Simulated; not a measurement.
RbBiS2 (R-3m) from a database structure at its r2SCAN geometry, run in a plane-wave code at 2 levels of theory. No magnetic order and no zero-point or thermal motion.

The LDA input:
```yaml
crystal:
  lattice:
    - [2.0797613609, 1.2007507815, 7.7100297137]
    - [-2.0797613609, 1.2007507815, 7.7100297137]
    - [0.0, -2.4015015631, 7.7100297136]
  atoms:
    - { symbol: Rb, position: [0.5, 0.5, 0.5] }
    - { symbol: Bi, position: [0.0, 0.0, 0.0] }
    - { symbol: S, position: [0.7339219216, 0.7339219216, 0.7339219216] }
    - { symbol: S, position: [0.2660780784, 0.2660780784, 0.2660780784] }
kpoints:
  mp_grid: { grid: [8, 8, 8] }
  band_path:
    path:
      - [0.0, 0.0, 0.0]
      - [0.5, 0.5, 0.5]
      - [0.8171636173, 0.1828363827, 0.5]
      - [0.5, -0.1828363827, 0.1828363827]
      - [0.5, 0.0, 0.0]
      - [0.3414181914, -0.3414181914, 0.0]
      - [0.6585818086, 0.0, 0.3414181914]
      - [0.5, 0.0, 0.5]
      - [0.260417, -0.5, -0.260417]
    npoints: 1
hamiltonian:
  xc: lda
scf:
  occupations: { method: fixed }
  n_extra_bands: 5
output:
  forces: true
  stress: true
  eigenvalues: true
```

Main results, then, where recorded, the levels near the gap in eV from the Fermi energy (columns number the bands from 0), one row a point of the path (Γ, T, H₂, H₀, L, S₀, S₂, F, T–H₂ (0.76)):
```
Crystal: 4 atoms, lattice volume = 115.524 Å³
Symmetry: 12 space group operations
Space group: R-3m (ITA 166)
```
```
Basis set: ecut = 420 eV, 2233 PW (Γ), FFT grids on a1−a3, a2−a3, a3
k-points: 65 of 512
SCF 1 converged in 7 iterations: F = -16998.917768 eV  dr2 = 6.58e-9
Free energy (F): -16998.917768 eV
Fermi energy:    5.588733 eV
--- Forces (eV/Å), atoms counted from 1 ---
  atom   1  Rb      0.00000      0.00000      0.00000
  atom   2  Bi      0.00000      0.00000      0.00000
  atom   3  S       0.00000      0.00000    -0.07306
  atom   4  S       0.00000      0.00000      0.07306
--- Stress (GPa, compression-positive) ---
       -2.665970       0.000000       0.000000
        0.000000      -2.665970       0.000000
        0.000000       0.000000      -2.911336
  P = ⅓ Tr σ = -2.7478 GPa (-27.478 kbar)
```
```tsv
band_15	band_16	band_17	band_18	band_19	band_20
-0.817	-0.721	-0.721	1.419	2.950	2.950
-0.627	-0.627	-0.380	1.229	2.787	2.787
-0.931	-0.878	-0.032	3.643	3.947	4.290
-0.931	-0.878	-0.032	3.643	3.947	4.290
-0.780	-0.629	-0.447	2.508	3.839	4.146
-0.990	-0.849	-0.038	3.699	3.935	4.338
-0.990	-0.849	-0.038	3.699	3.935	4.338
-1.058	-0.888	-0.767	2.731	3.703	4.079
-0.912	-0.688	0.002	3.161	3.722	3.926
```

LDA gives an indirect gap of 1.23 eV, from T–H₂ (0.76 of the way from T) to T; the least direct gap is 1.61 eV at T.

PBE+SOC. Against the first input these blocks differ (the band path and keys that only write files left aside):
```yaml
hamiltonian:
  xc: pbe
scf:
  occupations: { method: fixed }
  n_extra_bands: 10
magnetization:
  noncollinear: true
  spin_orbit: true
```

```
Basis set: ecut = 420 eV, 2233 PW (Γ), FFT grids on a1−a2, a2, −a2+a3
k-points: 65 of 512
SCF 1 converged in 9 iterations: F = -17513.219638 eV  dr2 = 1.65e-8
Free energy (F): -17513.219638 eV
Fermi energy:    5.893940 eV
--- Forces (eV/Å), atoms counted from 1 ---
  atom   1  Rb      0.00000      0.00000      0.00000
  atom   2  Bi      0.00000      0.00000      0.00000
  atom   3  S       0.00000      0.00000      0.13883
  atom   4  S       0.00000      0.00000    -0.13883
--- Stress (GPa, compression-positive) ---
        1.315702       0.000000       0.000000
        0.000000       1.315702       0.000000
        0.000000       0.000000       1.090571
  P = ⅓ Tr σ = 1.2407 GPa (12.407 kbar)
```
```tsv
band_30	band_31	band_32	band_33	band_34	band_35	band_36	band_37	band_38	band_39	band_40	band_41
-0.826	-0.826	-0.794	-0.794	-0.766	-0.766	1.104	1.104	2.812	2.812	3.671	3.671
-0.710	-0.710	-0.675	-0.675	-0.375	-0.375	0.933	0.933	2.651	2.651	3.492	3.492
-0.987	-0.987	-0.933	-0.933	-0.027	-0.027	2.951	2.951	4.298	4.298	4.703	4.703
-0.987	-0.987	-0.933	-0.933	-0.027	-0.027	2.951	2.951	4.298	4.298	4.703	4.703
-0.842	-0.842	-0.693	-0.693	-0.428	-0.428	2.257	2.257	3.767	3.767	4.573	4.573
-1.041	-1.041	-0.908	-0.908	-0.032	-0.032	2.976	2.976	4.323	4.323	4.743	4.743
-1.041	-1.041	-0.908	-0.908	-0.032	-0.032	2.976	2.976	4.323	4.323	4.743	4.743
-1.108	-1.108	-0.847	-0.847	-0.816	-0.816	2.467	2.467	3.910	3.910	4.020	4.020
-0.967	-0.967	-0.751	-0.751	0.001	0.001	2.596	2.596	3.961	3.961	4.367	4.367
```

PBE+SOC gives an indirect gap of 0.93 eV, from T–H₂ (0.76 of the way from T) to T; the least direct gap is 1.31 eV at T. The mean pressure at these positions is +1.24 GPa, compression counted positive.

Totals of different functionals, or with and without spin-orbit coupling, can't be compared.

Only the levels marked +SOC include spin-orbit coupling.

Run times: 5 timed runs behind this (inputs of 4 atoms) needed 11 to 87 s of wall time each (median 20 s), on 2 threads of Arm Neoverse N1. For example: LDA single point, 11 s; PBE band structure, 15 s; PBE relaxation, 20 s; r2SCAN relaxation, 70 s. Launch command: `dft run input.yaml --threads 2 --pin off --max-ram 2211MiB --backend cpu --events-out ev --progress --plain --runs-dir out`. The times give a sense of scale, and aren't a controlled comparison. The hosts were shared, so the times are rough. The program was a development build.
